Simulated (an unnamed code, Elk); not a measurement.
**Sc: near-edge spectrum at the Sc L2,3 edge**

```xyz
2
Lattice="3.3088 0.0000 0.0000 -1.6544 2.8655 0.0000 0.0000 0.0000 5.2680" Properties=species:S:1:pos:R:3 pbc="T T T"
Sc    0.0000    1.9103    1.3170
Sc    1.6544    0.9552    3.9510
```

Atom numbers follow the list: Sc1, Sc2.

The cell is COD entry 9011704, as deposited and not checked against the literature; nothing was relaxed.

The calculation used Elk 11.2.3 with local patches, DFT, PBE, all-electron APW+lo, Dirac cores, scalar-relativistic bands with second-variational spin-orbit coupling.

Settings: a Γ-centred 10×10×6 k mesh, Fermi–Dirac smearing of 0.272 eV, R·Kmax = 8 on the mean sphere radius, lmax = 10, no spin polarisation; the unnamed code's LAPW agrees with Elk's plain run of this crystal in finding no gap (where the two part, Elk's levels and gaps are left out); second-variational spin–orbit splittings of p shells run somewhat low.

The Sc 2p shell is put among the bands by a local orbital, and Im ε is summed over dipole transitions between independent particles: no core hole and no many-body shifts, Lorentzian width 0.27 eV, then smoothed by a Gaussian of σ = 0.45 eV. The mean is that of the xx, yy and zz components. Energies count from the threshold (the core level to the lowest empty state), 381 eV on the Kohn–Sham scale; measured edges lie higher. Transitions from the deeper spin–orbit partner start 4.6 eV higher, and overlap the range shown. Heights depend on the basis, and the smearing of the occupations adds weight just under the threshold. Peak positions grow less certain, by 1 to 2 eV, past some 12 eV over an onset, and fine ripples come from the finite k mesh.

Problem. Where do the distinct peaks (prominence of 5 units or more within the range shown) of the orientation-averaged spectrum lie (height, with the largest as 100)?

Solution. 3.5 eV (100), 8.1 eV (69).

Problem. Tabulate the spectrum, scaled to 100 at the maximum of the mean.

Solution. 
| E − threshold (eV) | mean |
| --- | --- |
| -1.4 | 4 |
| -0.6 | 11 |
| 0.2 | 26 |
| 1.0 | 52 |
| 1.8 | 67 |
| 2.6 | 72 |
| 3.4 | 98 |
| 4.2 | 80 |
| 5.0 | 49 |
| 5.8 | 47 |
| 6.6 | 51 |
| 7.4 | 61 |
| 8.2 | 68 |
| 9.0 | 47 |
| 9.8 | 31 |
| 10.6 | 28 |
| 11.4 | 28 |
| 12.2 | 27 |
| 13.0 | 22 |
| 13.8 | 20 |
| 14.6 | 19 |
| 15.4 | 22 |
| 16.2 | 20 |
| 17.0 | 18 |
| 17.7 | 19 |

Wall time with 2 atoms in the input: unnamed code, 8.1 s, on one thread (processor not recorded). Time covers all that its run computed. The unnamed code was a development build.
